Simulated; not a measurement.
## MgO: Sr on a Mg site

All numbers are calculated (PBEsol, no spin polarisation, no spin-orbit coupling; PAW set soft_2, 420 eV, k-mesh 2×2×2 shifted by half a step), not measured.

The relaxed host crystal (Kohn–Sham gap 4.62 eV):

```
CELL_PARAMETERS angstrom
0.00000 2.10702 2.10702
2.10702 0.00000 2.10702
2.10702 2.10702 0.00000
ATOMIC_POSITIONS crystal
Mg 0.00000 0.00000 0.00000
O 0.50000 0.50000 0.50000
```

Supercell of 32 atoms, rows of the matrix [[1,1,1],[1,1,-3],[-3,1,1]] times the cell vectors; Sr on a Mg site at (0.000, 0.000, 0.000) in fractions of the cell above. Atoms are relaxed at the host's cell.

Distances from the Sr atom (Å), by shell of the perfect crystal:

| shell | perfect crystal | relaxed, charge 0 |
| --- | --- | --- |
| 6 O | 2.11 | 2.27 |

```tsv
charge	gap of the cell on the mesh (eV)	carriers
0	6.09	none in the bands
```

On this mesh the host's own supercell has a gap of 6.07 eV.

Formation energy of the neutral defect: 2.56 eV, taking atoms from and to the elements' standard states (no corrections for gases), so it belongs to those chemical potentials alone.

Relaxed cell at charge 0:

```
MgO Sr_Mg charge 0
1.0
     4.2140    4.2140    4.2140
    -4.2140   -4.2140    4.2140
     4.2140   -4.2140   -4.2140
Sr Mg O
1 15 16
Direct
  0.7500 0.2500 0.0000
  0.0043 0.9957 0.0000
  0.7500 0.5043 0.7457
  0.0043 0.2500 0.7457
  0.2414 0.9957 0.7457
  0.2500 0.7500 0.0000
  0.4957 0.5043 0.0000
  0.7500 0.9957 0.2543
  0.7500 0.7500 0.5000
  0.0043 0.5043 0.5086
  0.2500 0.2500 0.5000
  0.4957 0.9957 0.4914
  0.4957 0.7414 0.7457
  0.0043 0.7586 0.2543
  0.2586 0.5043 0.2543
  0.4957 0.2500 0.2543
  0.4808 0.2500 0.7308
  0.7500 0.9808 0.7308
  0.5000 0.5000 0.5000
  0.7500 0.2500 0.5000
  0.0000 0.0000 0.5000
  0.0000 0.7500 0.7500
  0.2500 0.5000 0.7500
  0.4808 0.9808 0.0000
  0.5000 0.7500 0.2500
  0.7500 0.5192 0.2692
  0.0192 0.2500 0.2692
  0.2500 0.0000 0.2500
  0.2500 0.7500 0.5000
  0.7500 0.7500 0.0000
  0.0192 0.5192 0.0000
  0.2500 0.2500 0.0000
```

Caveats: semilocal functionals make gaps too small, which shifts levels too; small supercell, so energies and levels can be off by tenths of an eV; the atoms kept the symmetry of the start, so a distorted state could lie lower.

Sr substitutes for Mg as an isovalent ion, so the main effect is one of size rather than charge. The six neighbouring O atoms move outwards, from 2.11 to 2.27 Å, yet the Sr–O contacts remain much shorter than in rock-salt SrO, so the larger cation is still strongly compressed. Because MgO and SrO have similar heats of formation per formula unit, exchanging the two metals between oxide and element costs little chemically. The 2.56 eV therefore probably reflects mostly misfit strain, in line with the known poor solubility of SrO in MgO.

The mesh gap hardly changes, from 6.07 to 6.09 eV, and there are no carriers, as expected when the filled O 2p states and empty cation-derived states keep their roles. Neutral Sr thus appears electrically inactive here. Both mesh values exceed the host gap of 4.62 eV because the shifted mesh misses the zone centre, where MgO has its band edges, so their small difference does not establish how Sr alters the fundamental gap.

Cost: 4 of the runs behind this (inputs of 2 to 32 atoms) needed 1.2 to 7.1 s of wall time each, on 8 threads of Arm Neoverse V1. Of these: PBEsol single point (32 atoms), 1.3 s; PBEsol cell relaxation (2 atoms), 1.5 s; PBEsol relaxation (32 atoms), 7.1 s. Launch command: `dft run input.yaml --threads 8 --pin off --max-ram 16384MiB --backend cpu --events-out ev --progress --plain --runs-dir out`. This isn't a like-for-like benchmark. The machines were shared, so the times are rough. The program was a development build.
